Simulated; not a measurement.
## Fermi surface of NbIr (P4/mmm)

```xyz
2
Lattice="2.8399 0.0000 0.0000 0.0000 2.8399 0.0000 0.0000 0.0000 3.8584" Properties=species:S:1:pos:R:3 pbc="T T T"
Nb    1.4200    1.4200    1.9292
Ir    0.0000    0.0000    0.0000
```

The conventional cell has a = 2.840 Å, b = 2.840 Å, c = 3.858 Å, α = 90.00°, β = 90.00°, γ = 90.00°. Around Nb (atom 1) lie 8 Ir at 2.78 Å and 4 Nb at 2.84 Å. Around Ir (atom 2) lie 8 Nb at 2.78 Å and 4 Ir at 2.84 Å.

Computed, not measured; unless marked otherwise by PBEsol, all-electron LAPW, scalar-relativistic. k mesh 14×14×10, fine mesh 20×20×16, Fermi-Dirac smearing of 0.080 eV, basis error target 1 meV/atom. The cell was relaxed by PAW under this functional.

Levels and slopes are solved on a 20×20×16 mesh, and each state is taken as quadratic over its cell.

Question: What is the density of states at the Fermi level, and which bare Sommerfeld coefficient follows?

Answer: N(E_F) = 0.777 states/eV/atom (both spins), so γ = (π²/3) k_B² N(E_F) = 1.83 mJ/(mol-atom K²) without electron-phonon or spin-fluctuation enhancement.

Question: What Drude plasma energy and σ/τ do the band velocities give?

Answer: (ħω_p,α)² = (e²/ε₀VN_k) Σ_nkσ (∂E/∂k_α)² δ(E − E_F) gives ħω_p = (8.06, 8.06, 7.96) eV along x, y, z, and σ/τ = ε₀ω_p² = 13.3×10²⁰ Ω⁻¹m⁻¹s⁻¹ along x. Weighted by the density of states, the mean Fermi speed is 0.662×10⁶ m/s; the surface has an area of 27 Å⁻² for each spin direction.

Question: Which bands cross the Fermi level, and what do they carry?

Answer: 

```json
{"band": "1", "filled part": "0.98", "N (states/eV/cell)": "0.0398", "speed (10⁶ m/s)": "1.23", "5th to 95th percentile": "1.07 to 1.36", "area (Å⁻²)": "1.28", "filling": "nearly full"}
{"band": "2", "filled part": "0.95", "N (states/eV/cell)": "0.0883", "speed (10⁶ m/s)": "1.18", "5th to 95th percentile": "0.98 to 1.35", "area (Å⁻²)": "2.73", "filling": "nearly full"}
{"band": "3", "filled part": "0.75", "N (states/eV/cell)": "0.517", "speed (10⁶ m/s)": "0.688", "5th to 95th percentile": "0.50 to 0.95", "area (Å⁻²)": "9.33", "filling": "partly filled"}
{"band": "4", "filled part": "0.31", "N (states/eV/cell)": "0.908", "speed (10⁶ m/s)": "0.571", "5th to 95th percentile": "0.25 to 0.90", "area (Å⁻²)": "13.6", "filling": "partly filled"}
```

Question: Map the plane k₃ = 0 of the mesh: how many bands lie under the Fermi level at each point, counted from the least on the plane?

Answer: k₁ runs to the right and k₂ upwards, each from −½ to ½ with 0 in the middle (the axes needn't be at right angles):
```
00011222444442221100
00112222444442222110
11122222444442222211
11222222444442222221
22222222444442222222
22222223333333222222
22222233333333322222
34444433333333344444
44444433333333344444
44444433333333344444
44444433333333344444
34444433333333344444
22222233333333322222
22222223333333222222
22222222444442222222
11222222444442222221
11122222444442222211
00112222444442222110
00011222444442221100
00011222344432221100
```

Question: On PAW files the program sums the optical response inside the mesh cells, interband lines and its own Drude term. Where does ε₁ rise through zero (a sharp plasmon if ε₂ is small there), and how much light is reflected?

Answer: 

```
Fine mesh                         : 20, 20, 16
Window top                        : 25 eV
Line width                        : 0.2 eV
Drude damping                     : 0.2 eV
ε₁ rises through zero at x        : 1.45, 12.97, 23.98 eV
ε₂ there x                        : 16.4, 1.78, 0.66
ε₁ rises through zero at z        : 1.45, 12.84, 23.45 eV
ε₂ there z                        : 17.18, 1.93, 0.48
Plasma energy (x, y, z)           : 8.035, 8.035, 7.814 eV
Reflectivity at 1 eV, x-polarised : 0.8548
Reflectivity at 2 eV, x-polarised : 0.5932
Reflectivity at 3 eV, x-polarised : 0.6608
```

The plasma energy here is the program's own sum at the run's smearing; it differs from the value above by up to 2 %, through mesh and smearing.

Question: What does PAW give for the same cell?

Answer: N(E_F) = 0.777 states/eV/atom and ħω_p,x = 8.06 eV.

Known limits: no spin-orbit coupling on heavy atoms; these sums move with the mesh, by several per cent and more for small sheets; frozen-core PAW files fitted under PBE, their cores solved anew for the functional of the run.

Timing: of two timed runs behind this (PBEsol band structure; inputs of 2 atoms), the shorter took 3.4 min of wall time and the longer 11 min, on one thread of Intel Xeon Platinum 8488C (Sapphire Rapids). Launch command: `dft run input.yaml --threads 1 --pin off --max-ram 3072MiB --backend cpu --events-out ev --progress --plain --runs-dir out`. The hosts were shared, so the times are rough. The program was a development build.
